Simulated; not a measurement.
EuGe2:

```
Eu Ge
1.0
     4.35825    0.00000    0.00000
    -2.17913    3.77436    0.00000
     0.00000    0.00000    4.29063
Eu Ge
1 2
Direct
  0.00000 0.00000 0.00000
  0.33333 0.66667 0.48427
  0.66667 0.33333 0.51573
```

The cell comes from a database or a generator and needn't be the stable form of this composition.

Base run:

```yaml
Program: an electronic-structure code
Functional: r2SCAN
Potentials_or_basis: built-in PAW
Cutoff: 500 eV
Density_cutoff: 2000 eV
k_mesh: 5 × 5 × 5
Occupations: fermi-dirac, width 0.05 eV
Spin: collinear spin, ferromagnetic start
Starting_moments: "[7.0, 0.0, 0.0] μB"
Hubbard_terms: Eu f U = 6 eV
```

Its results: band gap on the k mesh none (metal or under the smearing width); pressure 2.1 GPa; net moment 7.04 μB per cell; site moments Eu +6.94; Ge -0.02 μB; largest force 0.039 eV/Å.

The run is repeated on the same cell with these changes: hubbard terms from Eu f U = 6 eV to Eu f U = 3 eV. What comes out?

Band gap on the k mesh none (metal or under the smearing width); pressure 1.4 GPa; net moment 7.00 μB per cell; site moments Eu +6.89; Ge -0.02 μB; largest force 0.029 eV/Å.

Caveats: the magnetic or orbital state may not be the lowest; spin-orbit coupling is left out, which moves the levels of the heavy elements; the PAW data sets come from PBE, with cores solved anew for the run's functional, which leaves a small shift of forces and pressure; the density of states is complete only up to the lowest level of the last band computed.

Not every run made on this cell is shown here.

Cost: of two timed runs behind this (inputs of 3 atoms), the shorter took 20 s of wall time and the longer 22 s, on 2 threads of Arm Neoverse V2 or Intel Xeon Platinum 8488C (Sapphire Rapids). Launch command: `dft run input.yaml --threads 2 --pin off --max-ram 5632MiB --backend cpu --events-out ev --progress --plain --runs-dir out`. The hosts were shared, and the program was a development build.
